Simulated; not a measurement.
AlP: how the free axis answers a strain

AlP, F-43m, a = 5.507 Å. The program: PBE, PAW, 420 eV, Γ-centred 8×8×6 mesh on 4 atoms, Gaussian smearing 0.02 eV; no spin polarisation. Series: biaxial strain in the a-b plane, c and atoms relaxed; x is the strain in per cent. The axes a, b, c are those of the computed cell (3.894, 3.894, 5.507 Å), along [1 1 0], [-1 1 0], [0 0 1] of the cell named above. y is the change of c in per cent of 5.507 Å.

| x (%) | y (%) |
| --- | --- |
| -3.0 | 2.84 |
| -2.0 | 1.91 |
| -1.0 | 0.97 |
| 0.0 | 0.00 |
| 1.0 | -0.98 |
| 2.0 | -1.98 |
| 3.0 | ? |

Question: Fit y = c1 x + c2 x² to the other rows, say what c1 measures, and predict the missing y.

Answer: Least squares on the rows shown. y = −0.9728 x − 0.008668 x². With no stress along c, c1 = −2C12/C11 = -0.973. At x = 3.0 the fit asked for gives -3.00 %. The run gave -3.02 %, so the fit is 0.02 % too high, a small miss on the scale of the series.

Cost: 14 of the runs behind this (inputs of 4 atoms) took 5.3 to 19 s of wall time each (median 11 s), on one thread of AMD EPYC 7R43 (Zen 3) or Intel Xeon Platinum 8559C (Emerald Rapids). The hosts were shared, so the times are rough. The program was a development build.
